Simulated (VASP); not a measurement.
ZrGeTe:

```
Zr Ge Te
1.0
     3.86600    0.00000    0.00000
     0.00000    3.86600    0.00000
     0.00000    0.00000    8.59900
Zr Ge Te
2 2 2
Cartesian
  0.0000 1.9330 2.1412
  1.9330 0.0000 6.4578
  0.0000 0.0000 0.0000
  1.9330 1.9330 0.0000
  0.0000 1.9330 5.4002
  1.9330 0.0000 3.1988
```

* Program: VASP 6.6.1
* Task: relaxation of cell and atoms
* Functional: PBEsol
* Potentials or basis: VASP PAW PBE potentials, release 64 (Zr_sv, Ge_d, Te)
* Cutoff: 600 eV
* k mesh: 10 × 10 × 6
* Occupations: methfessel-paxton, width 0.1 eV
* Spin: no spin polarisation

At the start: pressure -1.1 GPa; volume 21.42 Å³/atom.

**Question.** Where does the relaxation end?

**Answer.** Over 11 steps the energy falls by 6.6 meV/atom and the volume is 21.09 Å³/atom (-1.5 %); space group P4/nmm (No. 129, to 0.05 Å).

Step by step:
```csv
step,energy change (eV),largest force (eV/Å),pressure (GPa),volume (Å³)
1,0.0000,0.4338,-1.14,128.52
2,-0.0231,0.2972,1.07,125.70
3,-0.0232,0.3057,0.93,125.88
4,-0.0365,0.0852,0.08,126.75
5,-0.0369,0.1114,-0.05,126.90
6,-0.0379,0.0403,-0.04,126.83
7,-0.0380,0.0278,0.01,126.79
8,-0.0385,0.0222,-0.04,126.78
9,-0.0394,0.0139,-0.13,126.76
10,-0.0391,0.0180,0.30,126.17
11,-0.0395,0.0018,0.04,126.53
```

Final structure:
```yaml
crystal:
  lattice:
    - [3.84012, 0.00000, 0.00000]
    - [0.00000, 3.84012, 0.00000]
    - [0.00000, 0.00000, 8.58063]
  atoms:
    - { symbol: Zr, position: [0.00000, 0.50000, 0.24796] }
    - { symbol: Zr, position: [0.50000, 0.00000, 0.75204] }
    - { symbol: Ge, position: [0.00000, 0.00000, 0.00000] }
    - { symbol: Ge, position: [0.50000, 0.50000, 0.00000] }
    - { symbol: Te, position: [0.00000, 0.50000, 0.62031] }
    - { symbol: Te, position: [0.50000, 0.00000, 0.37969] }
```

Caveat: the PAW data sets were made with another functional, which shifts forces and pressure a little.

Cost: the PBEsol cell relaxation behind this (6 atoms in its input) took 9.6 min of wall time on 2 MPI ranks of Intel Xeon 6975P-C (Granite Rapids). Launch command: `mpirun -np 2 vasp_std > vasp.out`. The host was shared with other jobs.
